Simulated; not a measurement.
Runs of the program on Ga2AsP. It takes space group R3m (No. 160, trigonal). Conventional cell: a = 3.930 Å, b = 3.930 Å, c = 19.252 Å, α = 90.00°, β = 90.00°, γ = 120.00°. As (site symmetry 3m) has 4 Ga at 2.42 to 2.45 Å as nearest neighbours. Around Ga (site symmetry 3m) lie 1 P at 2.36 Å and 3 As at 2.42 Å. Ga (site symmetry 3m) is surrounded by 3 P at 2.39 Å and 1 As at 2.45 Å. P (site symmetry 3m) is surrounded by 4 Ga at 2.36 to 2.39 Å. The cell comes from a database or a generator and needn't be the stable form of this composition.

```tsv
task	level	cell	gap on the mesh (eV)	pressure (GPa)	V0 of scaled cells (Å³/atom)	B0 (GPa)
relaxation of cell and atoms	PBEsol	relaxed to 20 GPa	0.88	20.0	-	-
equation of state	LDA	as given	-	-	(a)	82
relaxation of cell and atoms	PBEsol	relaxed to 30 GPa	0.71	30.0	-	-
relaxation of cell and atoms	PBEsol	relaxed to 5 GPa	1.19	5.0	-	-
relaxation of cell and atoms	PBEsol	relaxed to 10 GPa	(b)	10.0	-	-
equation of state	r2SCAN	as given	-	-	21.48	80
relaxation of cell and atoms	PBEsol	relaxed	0.96	0.0	-	-
```

Alike in all rows: potentials or basis all-electron LAPW, scalar-relativistic; no spin polarisation; k mesh 8 × 8 × 8; smearing fermi-dirac 0.05 eV; basis error allowed 0.002 eV/atom.

**Question.** Fill in the values left out.

**Answer.** (a) 20.76; (b) 1.08.

Caveats: the volume moved by over 15 % (some runs); the cell was scaled at fixed shape and fractional positions, which overstates the stiffness of a crystal with free parameters, most of all of layers and chains (some runs).

A k mesh can miss the band edges, and the runs leave out spin-orbit coupling on As, Ga.

Wall times with 4 atoms in the input: PBEsol cell relaxation (5 runs), 2.6 to 4.7 min each on 2 threads of Arm Neoverse V1; r2SCAN equation of state, 8.3 min on 2 threads of Arm Neoverse V2; LDA equation of state, 8.3 min on 2 threads of Arm Neoverse V2. Each time covers all that its run computed. The hosts were shared, so the times are rough. The program was a development build.
